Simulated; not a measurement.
# TiS2: pressure against volume

The task here is to estimate one member of a computed series from the others.

Method: DFT LDA, scalar-relativistic.

## The starting structure

The structure is trigonal, space group P-3m1 (No. 164). Conventional cell: a = 3.412 Å, b = 3.412 Å, c = 5.695 Å, α = 90.00°, β = 90.00°, γ = 120.00°. Ti (site symmetry -3m) is surrounded by 6 S at 2.43 Å. S (site symmetry 3m) is surrounded by 3 Ti at 2.43 Å.

As a file:

```
Ti S
1.0
     3.41200    0.00000    0.00000
    -1.70600    2.95488    0.00000
     0.00000    0.00000    5.69500
Ti S
1 2
Direct
  0.00000 0.00000 0.00000
  0.33333 0.66667 0.25000
  0.66667 0.33333 0.75000
```

Atoms are numbered in the order of the input: Ti1, S2, S3.

The first run:

Contents of input.yaml:

```yaml
crystal:
  lattice:
    - [3.3423483638, 0.0, 0.0]
    - [-1.6711741819, 2.8945585914, 0.0]
    - [0.0, 0.0, 5.5787428891]
  atoms:
    - { symbol: Ti, position: [0.0, 0.0, 0.0] }
    - { symbol: S, position: [0.3333333333, 0.6666666667, 0.25] }
    - { symbol: S, position: [0.6666666667, 0.3333333333, 0.75] }
kpoints:
  mp_grid: { grid: [12, 12, 7] }
  band_path:
    path:
      - [0.0, 0.0, 0.0]
      - [0.5, 0.0, 0.0]
      - [0.3333333333, 0.3333333333, 0.0]
      - [0.0, 0.0, 0.0]
      - [0.0, 0.0, 0.5]
      - [0.5, 0.0, 0.5]
      - [0.3333333333, 0.3333333333, 0.5]
      - [0.0, 0.0, 0.5]
      - [0.5, 0.0, 0.5]
    npoints: 5
scf:
  occupations: { method: fermi_dirac, width: 0.05 }
hamiltonian:
  xc: lda
  pseudopotentials: { kind: all_electron, lapw: { basis_error: 0.001 } }
output:
  forces: true
  stress: true
  eigenvalues: true
```

On the command line:

```console
> dft run input.yaml --threads 1 --pin off --max-ram 4096MiB --backend cpu --events-out ev --progress --plain --runs-dir out
```

Steps of the session up to this table: Volume × 0.94, LAPW; Volume × 0.94, PAW; Volume × 0.94, crystal datasets; Volume × 0.98, LAPW; Volume × 0.98, PAW; Volume × 0.98, crystal datasets; Volume × 1.01, LAPW; Volume × 1.01, PAW; Volume × 1.01, crystal datasets; Volume × 1.04, LAPW; Volume × 1.04, PAW; Volume × 1.04, crystal datasets.

One table of the session follows, with a row left open; its other results are not shown here.

| method | volume (Å³/atom) | pressure (GPa) | largest force (eV/Å) |
| --- | --- | --- | --- |
| LAPW | 17.991 | -0.20 | 0.269 |
| LAPW | 18.756 | -4.45 | 0.219 |
| LAPW | 19.330 | -7.09 | 0.540 |
| LAPW | 19.905 | -9.33 | 0.827 |
| PAW | 17.991 | -0.24 | 0.265 |
| PAW | 18.756 | -4.48 | 0.222 |
| PAW | 19.330 | ? | ? |
| PAW | 19.905 | -9.36 | 0.829 |
| crystal datasets | 17.991 | -0.21 | 0.269 |
| crystal datasets | 18.756 | -4.45 | 0.219 |
| crystal datasets | 19.330 | -7.09 | 0.540 |
| crystal datasets | 19.905 | -9.34 | 0.827 |

Q: Estimate the row for PAW, 19.330 from the others.

As computed: pressure (GPa): -7.11; largest force (eV/Å): 0.543. In the column «pressure (GPa)» it lies between LAPW, 19.905 (-9.33) and LAPW, 19.330 (-7.09).

Limits of these values: Warnings in the runs' records: crystal datasets made.

Timing: 12 timed runs behind this (inputs of 3 atoms) needed 6.3 to 47 s of wall time each (median 23 s), on one thread of Arm Neoverse V1. The hosts were shared, so the times are rough. The program was a development build.
